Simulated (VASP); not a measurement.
# FeBiO3 (R3c) in VASP: single point with RPBE

Aim: the single point of FeBiO3 with RPBE.

All numbers are computed with VASP 6.6.1; they aren't measurements. Logs are shortened: lines on timing, memory, paths and dates and some standing lists are left out, and cuts for length are marked.

## (1) The cell of the first run

Symmetry: R3c, No. 161, trigonal system. The conventional cell has a = 5.721 Å, b = 5.721 Å, c = 14.769 Å, α = 90.00°, β = 90.00°, γ = 120.00°. Fe (site symmetry 3) has 6 O at 1.94 to 2.35 Å within 2.6 Å. Within 3.0 Å of Bi (site symmetry 3) lie 6 O at 2.27 to 2.57 Å. Within 2.6 Å of O (site symmetry 1) lie 2 Fe at 1.94 to 2.35 Å and 2 Bi at 2.27 to 2.57 Å.

## (2) Single point, RPBE, collinear spin, ferromagnetic start

INCAR reads:

```
SYSTEM = FeBiO3
PREC = Accurate ; ENCUT = 520
EDIFF = 1E-6 ; ISMEAR = -1
SIGMA = 0.05 ; LREAL = .FALSE.
LASPH = .TRUE. ; NELM = 150
ALGO = Normal ; ISIF = 2
LWAVE = .FALSE. ; LCHARG = .FALSE.
ISPIN = 2 ; MAGMOM = 3 3 0 0 0 0 0 0 0 0
LORBIT = 11 ; LMAXMIX = 4
GGA = RP ; NBANDS = 56
```

KPOINTS reads:

```
regular mesh
0
G
  6 6 6
  0 0 0
```

POSCAR reads:

```
FeBiO3
1.0
    2.8607216765      1.6516384300      4.9231600439
   -2.8607216765      1.6516384300      4.9231600439
    0.0000000000     -3.3032768600      4.9231600440
Fe Bi O
2 2 6
Direct
    0.2271811606      0.2271811606      0.2271811606
    0.7271811606      0.7271811606      0.7271811606
    0.0075418964      0.0075418964      0.0075418964
    0.5075418964      0.5075418964      0.5075418964
    0.3756206173      0.5322685647      0.9332877610
    0.9332877610      0.3756206173      0.5322685647
    0.5322685647      0.9332877610      0.3756206173
    0.4332877610      0.0322685647      0.8756206173
    0.0322685647      0.8756206173      0.4332877610
    0.8756206173      0.4332877610      0.0322685647
```

Potentials or basis: VASP PAW PBE potentials, release 64 (Fe, Bi_d, O).

Launch:

```bash
> cat potpaw_PBE.64/Fe/POTCAR potpaw_PBE.64/Bi_d/POTCAR potpaw_PBE.64/O/POTCAR > POTCAR
> mpirun -np 1 vasp_std > vasp.out
```

OUTCAR:

```text
SYSTEM = FeBiO3
   PREC = Accurate
   ENCUT = 520
   EDIFF = 1E-6
   ISMEAR = -1
   LREAL = .FALSE.
   LASPH = .TRUE.
   NELM = 150
   ISIF = 2
   ISPIN = 2
   LORBIT = 11
   GGA = RP

 ion  position               nearest neighbor table
   1  0.227  0.227  0.227-   5 1.94   7 1.94   6 1.94   9 2.35  10 2.35   8 2.35   3 3.24   4 3.39
                             4 3.39   4 3.39
   2  0.727  0.727  0.727-   9 1.94   8 1.94  10 1.94   5 2.35   6 2.35   7 2.35   4 3.24   3 3.39
                             3 3.39   3 3.39
   3  0.008  0.008  0.008-   8 2.27  10 2.27   9 2.27   7 2.57   5 2.57   6 2.57   1 3.24   2 3.39
                             2 3.39   2 3.39
   4  0.508  0.508  0.508-   7 2.27   6 2.27   5 2.27   8 2.57   9 2.57  10 2.57   2 3.24   1 3.39
                             1 3.39   1 3.39
   5  0.376  0.532  0.933-   1 1.94   4 2.27   2 2.35   3 2.57
   6  0.933  0.376  0.532-   1 1.94   4 2.27   2 2.35   3 2.57
   7  0.532  0.933  0.376-   1 1.94   4 2.27   2 2.35   3 2.57
   8  0.433  0.032  0.876-   2 1.94   3 2.27   1 2.35   4 2.57
   9  0.032  0.876  0.433-   2 1.94   3 2.27   1 2.35   4 2.57
  10  0.876  0.433  0.032-   2 1.94   3 2.27   1 2.35   4 2.57

  LATTYP: Found a trigonal (rhomboedric) cell.
 ALAT       =     5.9286712535
 COS(alpha) =     0.5343426410

  Lattice vectors:

 A1 = (   2.8607216765,   1.6516384300,   4.9231600439)
 A2 = (  -2.8607216765,   1.6516384300,   4.9231600439)
 A3 = (   0.0000000000,  -3.3032768600,   4.9231600440)

Analysis of symmetry for initial positions (statically):
=====================================================================
 Subroutine PRICEL returns:
 Original cell was already a primitive cell.

 Routine SETGRP: Setting up the symmetry group for a
 trigonal (rhombohedral) supercell.

 Subroutine GETGRP returns: Found  6 space group operations
 (whereof  3 operations were pure point group operations)
 out of a pool of 12 trial point group operations.

The static configuration has the point symmetry C_3 .
 The point group associated with its full space group is C_3v.

Analysis of symmetry for dynamics (positions and initial velocities):
=====================================================================
 Subroutine PRICEL returns:
 Original cell was already a primitive cell.

 Routine SETGRP: Setting up the symmetry group for a
 trigonal (rhombohedral) supercell.

 Subroutine GETGRP returns: Found  6 space group operations
 (whereof  3 operations were pure point group operations)
 out of a pool of 12 trial point group operations.

The dynamic configuration has the point symmetry C_3 .
 The point group associated with its full space group is C_3v.

Analysis of structural, dynamic, and magnetic symmetry:
=====================================================================
 Subroutine PRICEL returns:
 Original cell was already a primitive cell.

 Routine SETGRP: Setting up the symmetry group for a
 trigonal (rhombohedral) supercell.

 Subroutine GETGRP returns: Found  6 space group operations
 (whereof  3 operations were pure point group operations)
 out of a pool of 12 trial point group operations.

The overall configuration has the point symmetry C_3 .
 The point group associated with its full space group is C_3v.

 Subroutine INISYM returns: Found  6 space group operations
 (whereof  3 operations are pure point group operations),
 and found     1 'primitive' translations

----------------------------------------------------------------------------------------

                                     Primitive cell

  volume of cell :     139.5680

  direct lattice vectors                    reciprocal lattice vectors
     2.860721676  1.651638430  4.923160044     0.174781072  0.100909899  0.067707190
    -2.860721676  1.651638430  4.923160044    -0.174781072  0.100909899  0.067707190
     0.000000000 -3.303276860  4.923160044     0.000000000 -0.201819797  0.067707190

  length of vectors
     5.928671253  5.928671253  5.928671254     0.212874363  0.212874363  0.212874363

  position of ions in fractional coordinates (direct lattice)
     0.227181161  0.227181161  0.227181161
     0.727181161  0.727181161  0.727181161
     0.007541896  0.007541896  0.007541896
     0.507541896  0.507541896  0.507541896
     0.375620617  0.532268565  0.933287761
     0.933287761  0.375620617  0.532268565
     0.532268565  0.933287761  0.375620617
     0.433287761  0.032268565  0.875620617
     0.032268565  0.875620617  0.433287761
     0.875620617  0.433287761  0.032268565

  ion indices of the primitive-cell ions
   primitive index   ion index
                 1           1
                 2           2
                 3           3
                 4           4
                 5           5
                 6           6
                 7           7
                 8           8
                 9           9
                10          10

----------------------------------------------------------------------------------------

 KPOINTS: regular mesh

Automatic generation of k-mesh.
 Grid dimensions read from file:
 generate k-points for:    6    6    6

 Generating k-lattice:

  Cartesian coordinates                     Fractional coordinates (reciprocal lattice)
     0.029130179  0.016818316  0.011284532     0.166666667  0.000000000 -0.000000000
    -0.029130179  0.016818316  0.011284532     0.000000000  0.166666667 -0.000000000
     0.000000000 -0.033636633  0.011284532    -0.000000000 -0.000000000  0.166666667

  Length of vectors
     0.035479060  0.035479060  0.035479060

  Shift w.r.t. Gamma in fractional coordinates (k-lattice)
     0.000000000  0.000000000  0.000000000

 Subroutine IBZKPT returns following result:
 ===========================================

 Found     32 irreducible k-points:

 Following reciprocal coordinates:
            Coordinates               Weight
  0.000000  0.000000  0.000000      1.000000
  0.166667  0.000000  0.000000      6.000000
  0.333333 -0.000000 -0.000000      6.000000
  0.500000  0.000000  0.000000      3.000000
  0.166667  0.166667  0.000000      6.000000
  0.333333  0.166667  0.000000     12.000000
[... 16 lines left out ...]
  0.500000  0.500000  0.166667      6.000000
 -0.333333  0.500000  0.166667     12.000000
 [... further k-points ...]
   k-points           NKPTS =     32   k-points in BZ     NKDIM =     32   number of bands    NBANDS=     56
   number of dos      NEDOS =    301   number of ions     NIONS =     10
   total plane-waves  NPLWV = 110592
   dimension x,y,z NGX =    48 NGY =   48 NGZ =   48
   dimension x,y,z NGXF=    96 NGYF=   96 NGZF=   96
   ions per type =               2   2   6
   NGX,Y,Z   is equivalent  to a cutoff of  13.46, 13.46, 13.46 a.u.
   NGXF,Y,Z  is equivalent  to a cutoff of  26.92, 26.92, 26.92 a.u.
 SYSTEM =  FeBiO3
   PREC   = accura    normal or accurate (medium, high low for compatibility)
   ISTART =      0    job   : 0-new  1-cont  2-samecut
   ICHARG =      2    charge: 1-file 2-atom 10-const
   ISPIN  =      2    spin polarized calculation?
   LNONCOLLINEAR =      F non collinear calculations
   LSORBIT =      F    spin-orbit coupling
   LASPH  =      T    aspherical Exc in radial PAW
   ENCUT  =  520.0 eV  38.22 Ry    6.18 a.u.  11.02 11.02 11.02*2*pi/ulx,y,z
   NELM   =    150;   NELMIN=  2; NELMDL= -5     # of ELM steps
   EDIFF  = 0.1E-05   stopping-criterion for ELM
   LREAL  =      F    real-space projection
   EDIFFG = 0.1E-04   stopping-criterion for IOM
   NSW    =      0    number of steps for IOM
   IBRION =     -1    ionic relax: 0-MD 1-quasi-New 2-CG
   NFREE  =      0    steps in history (QN), initial steepest desc. (CG)
   ISIF   =      2    stress and relaxation
   ISYM   =      2    0-nonsym 1-usesym 2-fastsym
   POTIM  = 0.5000    time-step for ionic-motion
   TEBEG  =    0.0;   TEEND  =   0.0 temperature during run
   PSTRESS=    0.0 pullay stress
   NELECT =      82.0000    total number of electrons
   NUPDOWN=      -1.0000    fix difference up-down
   EMIN   =  10.00;   EMAX   =-10.00  energy-range for DOS
   EFERMI =   0.00;   METHOD = LEGACY
   ISMEAR =    -1;   SIGMA  =   0.05  broadening in eV -4-tet -1-fermi 0-gaus
   EFERMI_NEDOS =   21; number of points for ismear=-14 and -15
   IALGO  =     38    algorithm
   IMIX   =      4    mixing-type and parameters
     AMIX     =   0.40;   BMIX     =  1.00
     AMIX_MAG =   1.60;   BMIX_MAG =  1.00
  volume/ion in A,a.u.               =      13.96        94.19
  Fermi-wavevector in a.u.,A,eV,Ry     =   1.371148  2.591093 25.579573  1.880046
  Thomas-Fermi vector in A             =   2.496870
   LORBIT       =     11    0 simple, 1 ext, 2 COOP (PROOUT), +10 PAW based schemes
   GGA     = RP    functional components
   LHFCALC =     F    Hartree Fock is set to
   AEXX    =    0.0000 exact exchange contribution
   IVDW    =     0    specifies the selected vdW correction
   LEPSILON=     F    determine dielectric tensor
   LRPA    =     F    only Hartree local field effects (RPA)
 spin polarized calculation
  energy-cutoff  :      520.00
  volume of cell :      139.57
 maximum number of plane-waves:      3804
 NGX is ok and might be reduce to    48
   NGX = 23   NGY = 23   NGZ = 23

 number of electron      81.9999996 magnetization      10.0580853

 number of electron      81.9999996 magnetization       9.9896692

 Free energy of the ion-electron system (eV)
  ---------------------------------------------------
  ext. energy  EPLUGINS =         0.00000000
  ---------------------------------------------------
  free energy    TOTEN  =       -61.82312409 eV

  energy without entropy =      -61.82030658  energy(sigma->0) =      -61.82171533

 E-fermi :   5.3220     XC(G=0): -10.4368

 val. band max:        5.1764195855   @ k =   0.0000   0.0000   0.0000
 cond. band min:       5.4983778121   @ k =   0.5000   0.0000   0.0000
 fundamental gap:      0.3219582266
 Fermi energy:         5.3220165274

 spin component 1

 k-point     1 :       0.0000    0.0000    0.0000
  band No.  band energies     occupation
      1     -17.7475      1.00000
      2     -17.7475      1.00000
      3     -17.6536      1.00000
      4     -17.6536      1.00000
      5     -17.6364      1.00000
      6     -17.6364      1.00000
[... 1333 lines left out ...]
     52      10.2941      0.00000
     53      12.9653      0.00000

 [... further k-points ...]

 spin component 2

 k-point     1 :       0.0000    0.0000    0.0000
  band No.  band energies     occupation
      1     -17.7255      1.00000
      2     -17.7255      1.00000
      3     -17.6400      1.00000
      4     -17.6400      1.00000
      5     -17.6284      1.00000
      6     -17.6284      1.00000
[... 1333 lines left out ...]
     52      10.4875      0.00000
     53      14.2216      0.00000

 [... further k-points ...]

 [bands above 53 left out]

------------------------ aborting loop because EDIFF is reached ----------------------------------------

  FORCE on cell =-STRESS in cart. coord.  units (eV):
  Direction    XX          YY          ZZ          XY          YZ          ZX
  --------------------------------------------------------------------------------------
  -------------------------------------------------------------------------------------
  Total        0.0312029      0.0312029      0.0572807      0.0000000     -0.0000000      0.0000000
  in kB        0.3581950      0.3581950      0.6575569      0.0000000     -0.0000000      0.0000000
  external PRESSURE =       0.4579823 kB  Pullay stress =       0.0000000 kB

 VOLUME and BASIS-vectors are now :
 -----------------------------------------------------------------------------
  energy-cutoff  :      520.00
  volume of cell :      139.57
      direct lattice vectors                 reciprocal lattice vectors
     2.860721676  1.651638430  4.923160044     0.174781072  0.100909899  0.067707190
    -2.860721676  1.651638430  4.923160044    -0.174781072  0.100909899  0.067707190
     0.000000000 -3.303276860  4.923160044     0.000000000 -0.201819797  0.067707190

 POSITION                                       TOTAL-FORCE (eV/Angst)
 -----------------------------------------------------------------------------------
      0.00000      0.00000      3.35535         0.000000     -0.000000     -0.021359
      0.00000      0.00000     10.74009         0.000000     -0.000000     -0.021359
      0.00000      0.00000      0.11139         0.000000     -0.000000     -0.044081
      0.00000      0.00000      7.49613         0.000000     -0.000000     -0.044081
     -0.44813     -1.58340      9.06441        -0.020243      0.010405      0.021813
      1.59533      0.40361      9.06441         0.001111     -0.022733      0.021813
     -1.14720      1.17979      9.06441         0.019132      0.012328      0.021813
      1.14720     -2.12349      6.60283        -0.019132      0.012328      0.021813
     -2.41260      0.06824      6.60283         0.020243      0.010405      0.021813
      1.26539      2.05525      6.60283        -0.001111     -0.022733      0.021813
 -----------------------------------------------------------------------------------
    total drift:                               -0.000000     -0.000000      0.001138

  FREE ENERGIE OF THE ION-ELECTRON SYSTEM (eV)
  ---------------------------------------------------
  free  energy   TOTEN  =       -61.8231240854 eV

  energy  without entropy=      -61.8203065825  energy(sigma->0) =      -61.82171533

 total charge

# of ion       s       p       d       tot
------------------------------------------
    1        0.350   0.454   5.853   6.657
    2        0.350   0.454   5.853   6.657
    3        1.644   0.854  10.017  12.515
    4        1.644   0.854  10.017  12.515
    5        1.578   3.397   0.000   4.974
    6        1.578   3.397   0.000   4.974
    7        1.578   3.397   0.000   4.974
    8        1.578   3.397   0.000   4.974
    9        1.578   3.397   0.000   4.974
   10        1.578   3.397   0.000   4.974
--------------------------------------------------
tot         13.453  22.996  31.741  68.190

 magnetization (x)

# of ion       s       p       d       tot
------------------------------------------
    1        0.024   0.050   3.898   3.972
    2        0.024   0.050   3.898   3.972
    3        0.010   0.019   0.003   0.031
    4        0.010   0.019   0.003   0.031
    5        0.012   0.239   0.000   0.251
    6        0.012   0.239   0.000   0.251
    7        0.012   0.239   0.000   0.251
    8        0.012   0.239   0.000   0.251
    9        0.012   0.239   0.000   0.251
   10        0.012   0.239   0.000   0.251
--------------------------------------------------
tot          0.139   1.573   7.801   9.514
```

It took 26 min on 1 thread of Intel Xeon 8259CL, shared host; peak memory 0.64 GiB.

Results:

```yaml
Free_energy: -61.8231 eV
Pressure: 0.0 GPa
Largest_force: 0.044 eV/Å
Band_gap_on_the_k_mesh: 0.32 eV (least direct gap 0.51 eV)
Net_moment: 9.99 μB per cell
Site_moments: Fe +3.97; Bi +0.03; O +0.25 μB
Valence_electrons_inside_the_program's_atomic_spheres: Fe 6.66; Bi 12.52; O 4.97
```

Forces in eV/Å, atoms in the order of the input:
```
Fe   0.000  0.000 -0.021
Fe   0.000  0.000 -0.021
Bi   0.000  0.000 -0.044
Bi   0.000  0.000 -0.044
O   -0.020  0.010  0.022
O    0.001 -0.023  0.022
O    0.019  0.012  0.022
O   -0.019  0.012  0.022
O    0.020  0.010  0.022
O   -0.001 -0.023  0.022
```

Levels at points of the mesh, in eV from the valence-band top:
Spin up:
```
           k point  band 42  band 43  band 44  band 45  band 46  band 47  band 48  band 49  band 50  band 51
(0.00, 0.00, 0.00)    -1.42    -1.22    -1.21     0.00     0.00     4.02     4.02     4.48     5.19     5.33
(0.50, 0.00, 0.00)    -1.25    -0.84    -0.84    -0.53    -0.53     3.34     3.34     4.36     4.36     5.18
(0.50, 0.50, 0.00)    -1.56    -1.31    -0.82    -0.68    -0.03     2.57     3.56     3.95     4.88     5.12
(0.50, 0.50, 0.50)    -1.03    -0.61    -0.61    -0.61    -0.61     3.21     3.21     4.62     4.62     4.62
```
Spin down:
```csv
k point,band 32,band 33,band 34,band 35,band 36,band 37,band 38,band 39,band 40,band 41
"(0.00, 0.00, 0.00)",-2.25,-1.46,-1.46,-1.22,-1.14,0.61,0.61,0.73,0.90,0.90
"(0.50, 0.00, 0.00)",-2.15,-2.00,-2.00,-1.28,-1.28,0.32,0.32,0.75,0.75,0.98
"(0.50, 0.50, 0.00)",-2.29,-2.05,-1.77,-1.62,-1.10,0.54,0.56,0.71,0.90,0.96
"(0.50, 0.50, 0.50)",-2.28,-2.28,-2.28,-1.12,-1.12,0.69,0.69,0.69,0.69,0.76
```

Caveat: the PAW data sets were made with another functional, which shifts forces and pressure a little; spin-orbit coupling is left out, which moves the levels of the heavy elements; the run started ferromagnetic, and an antiferromagnetic order may lie lower in energy.
